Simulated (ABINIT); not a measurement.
# CdSe (Cadmoselite) (P6_3mc) in ABINIT: settings compared

Aim: see how the results for CdSe (Cadmoselite) move with the level of theory and the settings. Levels: PBE, PBEsol, RPBE. Tasks: relaxation of cell and atoms, single point.

Program: ABINIT 10.8.3 (patched build). These are calculated values, not measurements. Logs are shortened: lines on timing, memory, paths and dates and some standing lists are left out, and cuts for length are marked. The log counts tension as positive stress, the text compression.

**Experimental background.**

A printed reference work, data compilation reports, for a bulk crystal of CdSe at 2 K: band gap 1.841 eV.

The results are compared with them further down.

## Step 1: Starting point

Symmetry: P6_3mc, No. 186, hexagonal system. Conventional cell: a = 4.300 Å, b = 4.300 Å, c = 7.020 Å, α = 90.00°, β = 90.00°, γ = 120.00°. Cd (site symmetry 3m) is surrounded by 4 Se at 2.61 to 2.70 Å. Se (site symmetry 3m) is surrounded by 4 Cd at 2.61 to 2.70 Å.

## Step 2: Relaxation of cell and atoms, PBE, target pressure 20 GPa, at which the enthalpy is minimised

run.abi

```
pp_dirpath "./"
pseudos "Cd.GGA_PBE-JTH.xml, Se.GGA_PBE-JTH.xml"

acell 4.3 4.3 7.02 Angstrom
rprim
     1.0000000000     0.0000000000     0.0000000000
    -0.5000000000     0.8660254038     0.0000000000
     0.0000000000     0.0000000000     1.0000000000
ntypat 2
znucl 48 34
natom 4
typat 1 1 2 2
xcart
     4.0629111684     2.3457228563     6.6329386974
    -0.0000000004     4.6914457133     0.0000000000
     4.0629111684     2.3457228563    11.7403014945
    -0.0000000004     4.6914457133     5.1073627970
chkprim 0
chksymtnons 0
tolsym 1.0e-6

ecut 22.0
pawecutdg 44.0
pawxcdev 0
pawovlp -1

kptopt 1
ngkpt 6 6 3
nshiftk 1
shiftk 0.0 0.0 0.0

ixc 11

nband 22
occopt 3
tsmear 0.05 eV

nstep 100
tolvrs 1.0e-9

iomode 3
prtwf 0
prtden 0
prteig 0
prtebands 0
enunit 2
prtvol 2

ionmov 2
ntime 60
tolmxf 5.0e-5
optcell 2
dilatmx 1.08
ecutsm 0.5
strtarget 3*-6.797862e-04 3*0.0
```

Potentials or basis: JTH PAW PBE v2.0.

On the command line:

```console
> abinit run.abi > log 2>&1
```

run.abo:

```text
.Version 10.8.3 of ABINIT
 Symmetries : space group P6_3 m c (#186); Bravais hP (primitive hexag.)
================================================================================
 Values of the parameters that define the memory need of the present run
     intxc =       0    ionmov =       2      iscf =      17    lmnmax =      18
     lnmax =       6     mgfft =      64  mpssoang =       3    mqgrid =    4279
     natom =       4  nloc_mem =       2    nspden =       1   nspinor =       1
    nsppol =       1      nsym =      12    n1xccc =       1    ntypat =       2
    occopt =       3   xclevel =       2
       mpw =        4728          nfft =      102400          nkpt =          14
 PAW method is used; the additional fine FFT grid is defined by:
   mgfftf=        90    nfftf =    262440
================================================================================
================================================================================

--------------------------------------------------------------------------------
------------- Echo of variables that govern the present computation ------------
--------------------------------------------------------------------------------
 -outvars: echo values of preprocessed input variables --------
            acell      8.1258223414E+00  8.1258223414E+00  1.3265877404E+01 Bohr
              amu      1.12411000E+02  7.89600000E+01
          chkprim           0
      chksymtnons           0
          dilatmx      1.08000000E+00
             ecut      2.20000000E+01 Hartree
           ecutsm      5.00000000E-01 Hartree
           enunit           2
           ionmov           2
              ixc          11
         kptrlatt        6    0    0      0    6    0      0    0    3
          kptrlen      3.97976322E+01
            natom           4
            nband          22
            ngfft          40      40      64
          ngfftdg          54      54      90
             nkpt          14
            nstep         100
             nsym          12
            ntime          60
           ntypat           2
           occopt           3
          optcell           2
        pawecutdg      4.40000000E+01 Hartree
          pawovlp     -1.0000000000E+00
         pawxcdev           0
           prtden           0
        prtebands           0
           prteig           0
           prtvol           2
            prtwf           0
            rprim      1.0000000000E+00  0.0000000000E+00  0.0000000000E+00
                      -5.0000000000E-01  8.6602540380E-01  0.0000000000E+00
                       0.0000000000E+00  0.0000000000E+00  1.0000000000E+00
          spgroup         186
        strtarget     -6.79786200E-04 -6.79786200E-04 -6.79786200E-04
                       0.00000000E+00  0.00000000E+00  0.00000000E+00
           tolsym      1.00000000E-06
           tolvrs      1.00000000E-09
           tsmear      1.83746611E-03 Hartree
            typat      1  1  2  2
[... 2205 lines left out ...]
   1.27240    1.74342    6.64912    7.55952    8.58978    8.98753
 kpt#  14, nband= 22, wtk=  0.03704, kpt=  0.3333  0.3333  0.3333 (reduced coord)
  -9.80259   -9.80259   -5.29237   -5.18518   -5.18518   -5.10105   -4.88121   -4.88121
  -4.85058   -4.84546   -4.10223   -4.10223   -1.65911   -1.65911   -0.37535    0.53143
   1.34947    1.34947    7.52107    7.52107    7.78482    9.84843
 Total charge density [el/Bohr^3]
)     Maximum=    7.6191E-01  at reduced coord.    0.6667    0.3333    0.5111
)Next maximum=    7.6191E-01  at reduced coord.    0.3333    0.6667    0.0111
)     Minimum=   -1.9685E-02  at reduced coord.    0.3333    0.6667    0.3778
)Next minimum=   -1.9685E-02  at reduced coord.    0.6667    0.3333    0.8778
   Integrated=    3.6000E+01

--- !EnergyTerms
iteration_state     : {dtset: 1, itime: 16, icycle: 1, }
comment             : Components of total free energy in Hartree
kinetic             :  3.27557812713497E+01
hartree             :  2.69404311276573E+01
xc                  : -1.92702117401219E+01
Ewald energy        : -8.73004718358041E+01
psp_core            :  6.56931523489722E+00
local_psp           : -8.28628569267997E+01
PAW spherical_terms :  8.86379316952012E+00
internal            : -1.14304219699301E+02
'-kT*entropy'       : -1.06215893771066E-07
total_energy        : -1.14304219805517E+02
total_energy_eV     : -3.11037627467344E+03
...

--- !EnergyTermsDC
iteration_state     : {dtset: 1, itime: 16, icycle: 1, }
comment             : '"Double-counting" decomposition of free energy'
band_energy         : -4.83375767272131E+00
Ewald energy        : -8.73004718358041E+01
psp_core            :  6.56931523489722E+00
xc_dc               : -3.09477451021558E+01
PAW spherical_terms :  2.20844117095688E+00
internal            : -1.14304218204827E+02
'-kT*entropy'       : -1.06215893771066E-07
total_energy_dc     : -1.14304218311043E+02
total_energy_dc_eV  : -3.11037623400672E+03
...

--- !EnergyTermsWithPAWCore
iteration_state     : {dtset: 1, itime: 16, icycle: 1, }
comment             : 'Components of total free energy, including PAW core contributions'
Total energy        : -1.60495843385288E+04
Total energy DC     : -1.60495843370343E+04
Total energy (eV)   : -4.36731438523155E+05
Total energy DC (eV): -4.36731438482488E+05
...

 rms coord change=  6.4555E-03   atom, delta coord (reduced):
     1        0.000000000000     -0.000000000000      0.011181307350
     2       -0.000000000000      0.000000000000      0.011181307350
     3        0.000000000000     -0.000000000000     -0.011181307350
     4       -0.000000000000      0.000000000000     -0.011181307350

 Cartesian components of stress tensor (hartree/bohr^3)
  sigma(1 1)= -6.79953252E-04  sigma(3 2)=  0.00000000E+00
  sigma(2 2)= -6.79953252E-04  sigma(3 1)=  0.00000000E+00
  sigma(3 3)= -6.80015143E-04  sigma(2 1)=  0.00000000E+00

-Cartesian components of stress tensor (GPa)         [Pressure=  2.0006E+01 GPa]
- sigma(1 1)= -2.00049153E+01  sigma(3 2)=  0.00000000E+00
- sigma(2 2)= -2.00049153E+01  sigma(3 1)=  0.00000000E+00
- sigma(3 3)= -2.00067362E+01  sigma(2 1)=  0.00000000E+00

== END DATASET(S) ==============================================================
================================================================================

 -outvars: echo values of variables after computation  --------
            acell      7.5074732764E+00  7.5074732765E+00  1.2805208860E+01 Bohr
           etotal     -1.1430421831E+02
            fcart      5.7385916652E-28  3.3131774426E-28 -1.7189610089E-05
                      -5.7385916652E-28 -3.3131774426E-28 -1.7189610089E-05
                       2.8692958326E-28  1.6565887213E-28  1.7189610089E-05
                      -2.8692958326E-28 -1.6565887213E-28  1.7189610089E-05
            rprim      1.0000000000E+00  0.0000000000E+00  0.0000000000E+00
                      -4.9999999999E-01  8.6602540379E-01  0.0000000000E+00
                       0.0000000000E+00  0.0000000000E+00  1.0000000000E+00
           strten     -6.7995325163E-04 -6.7995325199E-04 -6.8001514305E-04
                       0.0000000000E+00  0.0000000000E+00  0.0000000000E+00
           xangst      1.9863918827E+00  1.1468438874E+00  3.4638794036E+00
                      -6.6045052939E-10  2.2936877760E+00  7.5767051095E-02
                       1.9863918827E+00  1.1468438874E+00  5.9211918110E+00
                      -6.6045052939E-10  2.2936877760E+00  2.5330794585E+00
             xred      6.6666666633E-01  3.3333333299E-01  5.1118130735E-01
                       3.3333333300E-01  6.6666666632E-01  1.1181307350E-02
                       6.6666666633E-01  3.3333333299E-01  8.7381869239E-01
                       3.3333333300E-01  6.6666666632E-01  3.7381869239E-01
 Calculation completed.
```

Run time: 18 min. Hardware: 1 thread of Arm Neoverse V1, shared host; peak memory 0.24 GiB.

Results:

```yaml
Free_energy: -3110.3762 eV
Relaxed_volume: 23.16 Å³/atom
Relaxed_cell: a = 3.973 Å, b = 3.973 Å, c = 6.776 Å, α = 90.00°, β = 90.00°, γ = 120.00°
Space_group_after_relaxing_to_0.05_Å: P6_3mc (No. 186)
Energy_change_on_relaxing_the_enthalpy_is_what_falls: +310.5 meV/atom
Ionic_steps: 16
Pressure_after_relaxing: 20.0 GPa
Band_gap_on_the_k_mesh: 0.91 eV, direct
```

Step by step:
```csv
step,energy change (eV),largest force (eV/Å),pressure (GPa),volume (Å³)
1,0.0000,0.2849,3.09,112.41
2,0.1626,0.2980,6.48,106.69
3,1.6482,0.1073,24.56,89.77
4,1.1709,0.1419,19.44,93.26
5,1.2225,0.1006,20.01,92.84
6,1.2343,0.0555,20.15,92.74
7,1.2282,0.0216,20.08,92.78
8,1.2212,0.0126,20.00,92.84
9,1.2120,0.0044,19.91,92.91
10,1.1976,0.0076,19.75,93.03
11,1.1773,0.0262,19.54,93.18
12,1.1596,0.0522,19.33,93.31
13,1.1671,0.0560,19.34,93.24
14,1.2110,0.0195,19.71,92.87
15,1.2373,0.0025,19.97,92.66
16,1.2419,0.0009,20.01,92.62
```

Final structure:
```cif
data_structure
_symmetry_space_group_name_H-M 'P 1'
_symmetry_Int_Tables_number 1
_cell_length_a 3.9728
_cell_length_b 3.9728
_cell_length_c 6.7762
_cell_angle_alpha 90.000
_cell_angle_beta 90.000
_cell_angle_gamma 120.000
_cell_volume 92.62
loop_
_atom_site_label
_atom_site_type_symbol
_atom_site_fract_x
_atom_site_fract_y
_atom_site_fract_z
_atom_site_occupancy
Cd1 Cd 0.66667 0.33333 0.51118 1
Cd2 Cd 0.33333 0.66667 0.01118 1
Se1 Se 0.66667 0.33333 0.87382 1
Se2 Se 0.33333 0.66667 0.37382 1
```

Levels at points of the mesh, in eV from the valence-band top:
```tsv
k point	band 15	band 16	band 17	band 18	band 19	band 20	band 21	band 22
(0.00, 0.00, 0.00)	-1.05	-0.32	0.00	0.00	0.91	2.68	5.96	5.96
(0.50, 0.00, 0.00)	-3.81	-2.55	-2.15	-1.03	3.34	3.35	4.36	6.22
```

Caveat: the volume moved by over 15 %; the atomic spheres overlap.

(Continued in part 2 of 2.)
